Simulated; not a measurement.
AlPO4 — O-17 nuclear quadrupole resonance

Cell: a computed structure from the Materials Project (it need not be an observed phase), atoms as given.

Space group R-3:H (No. 148); a = 13.7857, c = 14.8864 Å, γ = 120.00°.

```
site  Wyckoff  site symmetry       x       y       z
  Al      18f              1  0.1037  0.4399  0.5631
   P      18f              1  0.6701  0.5625  0.4411
 O13      18f              1  0.3571  0.0102  0.4997
 O15      18f              1  0.0763  0.6702  0.6571
 O16      18f              1  0.7812  0.5718  0.4656
 O17      18f              1  0.8910  0.8008  0.1241
```

One atom of each set is listed; the run and its k-mesh use a cell of 36 atoms with edges of 9.38, 9.38, 9.38 Å.

Level of theory: DFT, PBE, plane waves and PAW, scalar-relativistic, 420 eV cutoff, Γ-centred 3×3×3 k-points, Fermi–Dirac smearing 0.02 eV.

O-17: I = 5/2, Q = -25.58 mb (year-2017 value). Static lattice, zero field.

Task: Predict the zero-field O-17 lines of each site.

Result: For I = 5/2 and η = 0 the lines are 3|C_Q|/20 and twice that; η pulls their ratio below 2.

```tsv
site	atoms	V_zz (10²¹ V/m²)	C_Q (MHz)	η	line frequencies (MHz)
O13	6	10.50	-6.50	0.10	0.986, 1.94
O15	6	10.43	-6.45	0.10	0.978, 1.93
O16	6	10.58	-6.55	0.10	0.993, 1.96
O17	6	10.37	-6.42	0.07	0.967, 1.92
```

At O13, O15, O16 and O17 V_zz points along the shorter of its two bonds, to P (within 9°) in each case.

The largest force is 0.7 eV/Å, so the atoms aren't at the calculated equilibrium and relaxing them would move these values.

Cost: the run behind this (36 atoms in its input) took 81 s of wall time on one thread of Intel Xeon Platinum 8375C (Ice Lake). The command was `dft run input.yaml --threads 1 --pin off --max-ram 2560MiB --backend cpu --events-out ev --progress --plain --runs-dir out`. The host was shared, so the time is rough. The program was a development build.
